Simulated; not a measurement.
# Polymorphs of Te4Pt3

All numbers below come from DFT PBE, scalar-relativistic, plane waves, PAW. Settings: cutoff 420 eV, Γ-centred meshes spaced at most about 0.3 Å⁻¹, and about 0.25 Å⁻¹ or finer for metals (2π included), Gaussian smearing. No spin polarisation.

The zero of energy is the elements' standard structures at the same level; no fitted shifts are applied.

Temperature and zero-point effects are left out. Larger cells and other orderings weren't all tried, so the list isn't exhaustive. No dispersion correction is applied, so the spacing and binding between layers, chains or molecules are poorly described (R-3m), and this can change margins and order among such cells. These runs have no spin–orbit coupling, which can matter for Pt and Te. The reference form of Te is held partly by dispersion forces, which this level lacks.

Invented guesses and database cells were relaxed alike, and ends that match in structure were merged. ΔE counts from the first row. Coordination counts Te atoms around Pt (those within 1.25 times the shortest such distance or 1.15 times the sum of covalent radii; the shortest distance is added where it is long for a bond; a slash parts the counts of unlike sites). The ends were matched against large subsets of the Crystallography Open Database and the Materials Project, so a missing match doesn't prove that a structure is unreported.

| # | reached from | type and space group | atoms | Å³/atom | coordination | ΔE (meV/atom) | gap on mesh (eV) | in databases |
| --- | --- | --- | --- | --- | --- | --- | --- | --- |
| 1 | a cell as deposited in COD | R-3m (No. 166) | 7 | 24.7 | Pt 3/6 | 0 | 0.00 | COD |
| 2 | random cell | I4/mmm (No. 139) | 7 | 29.8 | Pt 4 | 550 | 0.00 | no match |
| 3 | random cell | P6/mmm (No. 191) | 7 | 24.9 | Pt 2 | 838 | 0.00 | no match |
| 4 | random cell | F-43m (No. 216) | 7 | 35.9 | Pt 4/12 from 4.1 Å/12 from 4.2 Å | 1815 | 0.00 | no match |

The lowest: Space group R-3m (No. 166), trigonal, a = 4.043 Å, c = 36.589 Å. Te on its first site has 3 Pt at 2.63 Å; Te on its second site is surrounded by 3 Pt at 2.71 Å; around Pt on a site of symmetry 3m lie 3 Te at 2.63 Å and 3 Pt at 2.76 Å; around Pt on a site of symmetry -3m lie 6 Te at 2.71 Å. Its energy over the elements is −0.37 eV/atom. It is a structure that the Crystallography Open Database (COD) lists.

```cif
data_structure
_symmetry_space_group_name_H-M 'R-3m:H'
_symmetry_Int_Tables_number 166
_cell_length_a 4.0435
_cell_length_b 4.0435
_cell_length_c 36.5892
_cell_angle_alpha 90.000
_cell_angle_beta 90.000
_cell_angle_gamma 120.000
_cell_volume 518.08
loop_
_atom_site_label
_atom_site_type_symbol
_atom_site_symmetry_multiplicity
_atom_site_Wyckoff_symbol
_atom_site_fract_x
_atom_site_fract_y
_atom_site_fract_z
_atom_site_occupancy
Te1 Te 6 c 0.33333 0.66667 0.72013 1
Te2 Te 6 c 0.33333 0.66667 0.87108 1
Pt1 Pt 6 c 0.66667 0.33333 0.68676 1
Pt2 Pt 3 b 0.66667 0.33333 0.83333 1
```

The second: Space group I4/mmm (No. 139), tetragonal, a = 7.096 Å, c = 8.281 Å. Te is surrounded by 3 Pt at 2.70–2.74 Å and 2 Te at 3.22 Å; Pt on a site of symmetry 4mm has 1 Pt at 2.69 Å, 4 Te at 2.70 Å and 1 Pt at 2.91 Å; Pt on a site of symmetry 4/mmm has 2 Pt at 2.69 Å and 4 Te at 2.74 Å. Counting Te atoms around Pt, the first has Pt 3/6 and the second has Pt 4. Cells relaxed within their symmetry can be saddle points. Some types were kept out of the candidates beforehand, so the set may lack a known form.
